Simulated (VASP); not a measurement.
# GaAs: Born charges and dielectric tensor with LDA

GaAs:

```
CELL_PARAMETERS angstrom
3.95357 0.00000 0.00000
-1.97678 3.42389 0.00000
0.00000 0.00000 6.52007
ATOMIC_POSITIONS crystal
Ga 0.33333 0.66667 0.00005
Ga 0.66667 0.33333 0.50005
As 0.33333 0.66667 0.37395
As 0.66667 0.33333 0.87395
```

Measurements of this composition are mostly on another form, of space group No. 216.

- Program: VASP 6.6.1
- Task: Born charges and dielectric tensor
- Functional: LDA
- Potentials or basis: VASP PAW LDA potentials, release 64 (Ga_d, As)
- Cutoff: 600 eV
- k mesh: 12 × 12 × 6
- Occupations: gaussian, width 0.02 eV
- Spin: no spin polarisation
- Further INCAR settings: ALGO = Normal; EDIFF = 1e-08; IBRION = 8; NSW = 1

| Item | Value |
| --- | --- |
| Band gap on the k mesh | 0.51 eV, direct |
| Electronic dielectric tensor (diagonal) | 16.58, 16.58, 14.85 |
| Born charges (mean of the diagonal) | Ga +1.99; As -1.99 e |
| Highest phonon frequency at Γ, LO-TO splitting left out | 270 cm⁻¹ |

Levels at points of the mesh, in eV from the valence-band top:
| k point | band 16 | band 17 | band 18 | band 19 | band 20 | band 21 |
| --- | --- | --- | --- | --- | --- | --- |
| (0.00, 0.00, 0.00) | -0.20 | 0.00 | 0.00 | 0.51 | 0.64 | 3.41 |
| (0.50, 0.00, 0.00) | -2.84 | -2.56 | -1.28 | 1.18 | 2.26 | 3.69 |
| (0.50, 0.50, 0.00) | -2.84 | -2.56 | -1.28 | 1.18 | 2.26 | 3.69 |
| (0.00, 0.00, 0.50) | -0.75 | -0.75 | -0.75 | 1.40 | 1.40 | 4.26 |
| (0.50, 0.00, 0.50) | -2.31 | -2.19 | -2.19 | 1.17 | 1.17 | 2.81 |
| (0.50, 0.50, 0.50) | -2.31 | -2.19 | -2.19 | 1.17 | 1.17 | 2.81 |

Phonon frequencies in cm⁻¹ (negative: imaginary):
```csv
q point,frequencies
"(0.000, 0.000, 0.000)",0 0 0 55 55 207 239 259 259 268 270 270
```

Electronic dielectric tensor:
```
16.58  0.00  0.00
 0.00 16.58  0.00
 0.00  0.00 14.85
```

Born effective charge tensors (e):
atom 1, Ga
```
1.92 0.00 0.00
0.00 1.92 0.00
0.00 0.00 2.14
```
atom 2, Ga
```
1.92 0.00 0.00
0.00 1.92 0.00
0.00 0.00 2.14
```
atom 3, As
```
-1.92  0.00  0.00
 0.00 -1.92  0.00
 0.00  0.00 -2.14
```
atom 4, As
```
-1.92  0.00  0.00
 0.00 -1.92  0.00
 0.00  0.00 -2.14
```

It took 2.6 h on 1 thread of Intel(R) Xeon(R) Platinum 8488C (Sapphire Rapids) (shared host), peak memory 2.2 GiB.

Caveat: the gap is small at this level, which inflates the dielectric constant. A k mesh can miss the band edges.
